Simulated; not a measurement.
Crystal: ZnF2.

```
Zn F
1.0
     4.70480    0.00000    0.00000
     0.00000    4.70480    0.00000
     0.00000    0.00000    3.13380
Zn F
2 4
Direct
  0.50000 0.50000 0.50000
  0.00000 0.00000 0.00000
  0.80240 0.19760 0.50000
  0.69760 0.69760 0.00000
  0.19760 0.80240 0.50000
  0.30240 0.30240 0.00000
```

```yaml
Program: an electronic-structure code
Task: single point
Functional: PBE
Potentials_or_basis: built-in PAW
Cutoff: "420 eV (not typed: the program's choice for these potentials)"
k_mesh: 6 × 6 × 9
Occupations: fermi-dirac, width 0.05 eV
Spin: no spin polarisation
```

On this cell: pressure 5.9 GPa; largest force 0.019 eV/Å; band gap on the k mesh 3.55 eV, direct.

The same run follows on a disturbed copy (atoms moved at random, drawn with an rms of 0.05 Å):

```
CELL_PARAMETERS angstrom
4.70480 0.00000 0.00000
0.00000 4.70480 0.00000
0.00000 0.00000 3.13380
ATOMIC_POSITIONS crystal
Zn 0.50345 0.50940 0.51549
Zn 0.99657 0.00611 0.99459
F 0.81194 0.20049 0.51529
F 0.70656 0.69951 0.98923
F 0.19875 0.79981 0.49218
F 0.29703 0.30581 0.00567
```

Task: What does the disturbed cell give?

Result: The energy moves by +9.9 meV/atom; pressure 6.3 GPa; largest force 0.677 eV/Å; band gap on the k mesh 3.50 eV, direct.

Forces on the atoms (eV/Å):
```
Zn  -0.114 -0.372 -0.428
Zn   0.406 -0.148  0.327
F   -0.458  0.291 -0.405
F   -0.166 -0.115  0.394
F   -0.065  0.180 -0.009
F    0.397  0.164  0.121
```

Stress tensor (GPa, compression positive):
```
 6.01  0.28  0.85
 0.28  6.14 -0.18
 0.85 -0.18  6.69
```

Caveats: odd divisions of the mesh miss points on the zone boundary, where band edges often lie, so the gap on the mesh can be too wide.

A k mesh can miss the band edges.

Of two timed runs behind this (PBE single point; inputs of 6 atoms), the shorter needed 3.1 s of wall time and the longer 15 s, on 2 threads of AMD EPYC 7B13 (Zen 3). Launch command: `dft run input.yaml --threads 2 --pin off --max-ram 5120MiB --backend cpu --events-out ev --progress --plain --runs-dir out`. The hosts were shared, and the program was a development build.
